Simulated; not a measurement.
A relaxed cell of GeS2 is given with its symmetry left out. It was relaxed at this level from a Materials Project cell.

Level of theory: DFT PBE, scalar-relativistic, plane waves, PAW. Cutoff 420 eV, Γ-centred mesh, Gaussian smearing, no spin polarisation.

```cif
data_structure
_symmetry_space_group_name_H-M 'P 1'
_symmetry_Int_Tables_number 1
_cell_length_a 3.5161
_cell_length_b 3.5161
_cell_length_c 12.9873
_cell_angle_alpha 90.000
_cell_angle_beta 90.000
_cell_angle_gamma 90.000
_cell_volume 160.56
loop_
_atom_site_label
_atom_site_type_symbol
_atom_site_fract_x
_atom_site_fract_y
_atom_site_fract_z
_atom_site_occupancy
Ge1 Ge 0.00000 0.00000 0.50000 1
Ge2 Ge 0.50000 0.50000 0.00000 1
S1 S 0.00000 0.50000 0.89039 1
S2 S 0.00000 0.50000 0.39039 1
S3 S 0.50000 0.00000 0.60961 1
S4 S 0.50000 0.00000 0.10961 1
```

Formation energies are uncorrected and refer to the elements' standard structures at the same level.

Problem. Find its symmetry and describe it.

Solution. P4_2/nmc (No. 137). Conventional cell: a = 3.516 Å, c = 12.987 Å. Around Ge lie 4 S at 2.26 Å; S has 2 Ge at 2.26 Å.

Problem. What is its formation energy per atom?

Solution. −0.287 eV/atom. A negative formation energy is needed for stability but isn't enough: competing phases decide.

Problem. Is it a metal?

Solution. No, the gap on the 8×8×2 mesh is 1.08 eV.

The last run used an 8×8×2 mesh (in the run's order of axes) for its 6-atom cell and Gaussian smearing of 0.02 eV. Weakly bound directions are ill-defined at this level, which has no dispersion term. Kohn–Sham gaps at this level usually fall short of measured ones. The reference form of S is held partly by dispersion forces, which this level lacks. A structure relaxed within its symmetry needn't be a true minimum.

Wall times with 6 atoms in the input, where recorded: PBE single point, 5.4 s; PBE cell relaxation (2 runs), 19 s to 2.9 min each. They ran on one thread of Intel Xeon at 2.7 GHz. Launch command: `dft run input.yaml --threads 1 --pin off --max-ram 2560MiB --backend cpu --events-out ev --progress --plain --runs-dir out`. This isn't a like-for-like benchmark. The hosts were shared, and the program was a development build.
